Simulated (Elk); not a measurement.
Density of states of BiPt

```cif
data_structure
_symmetry_space_group_name_H-M 'P 1'
_symmetry_Int_Tables_number 1
_cell_length_a 4.3823
_cell_length_b 4.3823
_cell_length_c 5.5342
_cell_angle_alpha 90.000
_cell_angle_beta 90.000
_cell_angle_gamma 120.000
_cell_volume 92.04
loop_
_atom_site_label
_atom_site_type_symbol
_atom_site_fract_x
_atom_site_fract_y
_atom_site_fract_z
_atom_site_occupancy
Bi1 Bi 0.33333 0.66667 0.25000 1
Bi2 Bi 0.66667 0.33333 0.75000 1
Pt1 Pt 0.00000 0.00000 0.50000 1
Pt2 Pt 0.00000 0.00000 0.00000 1
```

The runs use the primitive cell with vectors (4.382, 0.000, 0.000), (-2.191, 3.795, 0.000), (0.000, 0.000, 5.534) Å, to which the k mesh refers.

Structure from Materials Project entry mp-1066078 (possibly hypothetical), not relaxed further.

Spin–orbit coupling is left out, though it moves levels of the heavy atoms by tenths of an eV or more.

Theory: Elk 11.2.3 with local patches, DFT, PBE, all-electron APW+lo, Dirac cores, scalar-relativistic bands.

Sampling and basis: a Γ-centred 9×9×6 k mesh, Fermi–Dirac smearing of 0.0272 eV, R·Kmax = 8 on the mean sphere radius, lmax = 10, no spin polarisation; no run of a second program bears this one out, and levels, gaps and moments can depend on Elk's basis and start.

States per eV and cell, averaged over 0.4 eV, from -12.8 to 6.6 eV, with energies (bin centres) from the Fermi level; empty bins are left out. The partial columns, the largest 5 alone, are parts inside the muffin-tin spheres by angular momentum, or the part between the spheres (interstitial), summed over atoms of an element.

| E (eV) | total | Pt d | interstitial | Bi p | Bi s | Pt s |
| --- | --- | --- | --- | --- | --- | --- |
| -12.7 | 0.38 | 0.00 | 0.16 | 0.00 | 0.19 | 0.03 |
| -12.4 | 0.71 | 0.00 | 0.29 | 0.00 | 0.36 | 0.04 |
| -12.0 | 1.11 | 0.01 | 0.44 | 0.01 | 0.59 | 0.05 |
| -11.6 | 2.04 | 0.04 | 0.75 | 0.01 | 1.16 | 0.05 |
| -11.2 | 3.49 | 0.13 | 1.19 | 0.01 | 2.07 | 0.04 |
| -10.8 | 2.04 | 0.10 | 0.66 | 0.00 | 1.24 | 0.02 |
| -10.4 | 0.48 | 0.02 | 0.15 | 0.00 | 0.30 | 0.00 |
| -10.1 | 0.04 | 0.00 | 0.01 | 0.00 | 0.03 | 0.00 |
| -7.0 | 0.21 | 0.04 | 0.10 | 0.02 | 0.00 | 0.05 |
| -6.6 | 0.83 | 0.15 | 0.38 | 0.09 | 0.02 | 0.18 |
| -6.2 | 1.13 | 0.20 | 0.53 | 0.13 | 0.03 | 0.21 |
| -5.8 | 1.73 | 0.35 | 0.83 | 0.24 | 0.03 | 0.24 |
| -5.4 | 3.07 | 0.92 | 1.37 | 0.42 | 0.04 | 0.26 |
| -5.0 | 4.61 | 2.09 | 1.72 | 0.52 | 0.03 | 0.17 |
| -4.7 | 4.49 | 2.33 | 1.49 | 0.44 | 0.02 | 0.11 |
| -4.3 | 4.72 | 2.58 | 1.48 | 0.44 | 0.02 | 0.11 |
| -3.9 | 4.95 | 2.92 | 1.42 | 0.39 | 0.03 | 0.06 |
| -3.5 | 5.45 | 3.37 | 1.47 | 0.37 | 0.03 | 0.06 |
| -3.1 | 7.42 | 5.13 | 1.69 | 0.29 | 0.03 | 0.09 |
| -2.7 | 7.88 | 5.60 | 1.68 | 0.25 | 0.04 | 0.11 |
| -2.3 | 4.45 | 3.16 | 0.90 | 0.15 | 0.04 | 0.08 |
| -2.0 | 4.65 | 3.40 | 0.83 | 0.16 | 0.07 | 0.08 |
| -1.6 | 3.82 | 2.71 | 0.68 | 0.15 | 0.09 | 0.10 |
| -1.2 | 2.90 | 1.52 | 0.75 | 0.25 | 0.13 | 0.12 |
| -0.8 | 2.15 | 0.97 | 0.65 | 0.26 | 0.09 | 0.07 |
| -0.4 | 1.84 | 0.76 | 0.60 | 0.26 | 0.07 | 0.04 |
| 0.0 | 2.21 | 0.86 | 0.75 | 0.34 | 0.10 | 0.04 |
| 0.4 | 2.00 | 0.71 | 0.70 | 0.34 | 0.09 | 0.04 |
| 0.7 | 1.29 | 0.40 | 0.47 | 0.25 | 0.05 | 0.02 |
| 1.1 | 1.44 | 0.38 | 0.56 | 0.30 | 0.06 | 0.03 |
| 1.5 | 1.96 | 0.47 | 0.78 | 0.41 | 0.09 | 0.06 |
| 1.9 | 1.78 | 0.44 | 0.71 | 0.38 | 0.07 | 0.06 |
| 2.3 | 1.67 | 0.39 | 0.67 | 0.38 | 0.06 | 0.06 |
| 2.7 | 1.63 | 0.33 | 0.68 | 0.38 | 0.05 | 0.08 |
| 3.1 | 1.67 | 0.31 | 0.69 | 0.43 | 0.05 | 0.08 |
| 3.4 | 1.32 | 0.25 | 0.54 | 0.34 | 0.03 | 0.09 |
| 3.8 | 1.81 | 0.33 | 0.75 | 0.37 | 0.03 | 0.22 |
| 4.2 | 2.83 | 0.44 | 1.24 | 0.55 | 0.04 | 0.40 |
| 4.6 | 3.22 | 0.40 | 1.52 | 0.65 | 0.03 | 0.43 |
| 5.0 | 1.83 | 0.19 | 0.88 | 0.38 | 0.01 | 0.26 |
| 5.4 | 1.19 | 0.09 | 0.63 | 0.18 | 0.02 | 0.16 |
| 5.8 | 1.05 | 0.08 | 0.60 | 0.11 | 0.03 | 0.08 |
| 6.1 | 1.37 | 0.10 | 0.83 | 0.11 | 0.04 | 0.05 |
| 6.5 | 1.97 | 0.12 | 1.21 | 0.15 | 0.06 | 0.05 |

Q: Which of the resolved shells contributes most within 0.3 eV of the Fermi level?

A: Pt d, with 38 % of all states there; Bi p follows with 16 %.

Q: Where is the centre of the filled Pt d states between -15 eV and the top of the filled states?

A: -3.10 eV from the Fermi level.

The Elk run behind this (4 atoms in its input) needed 4 min of wall time on one thread (processor not recorded).
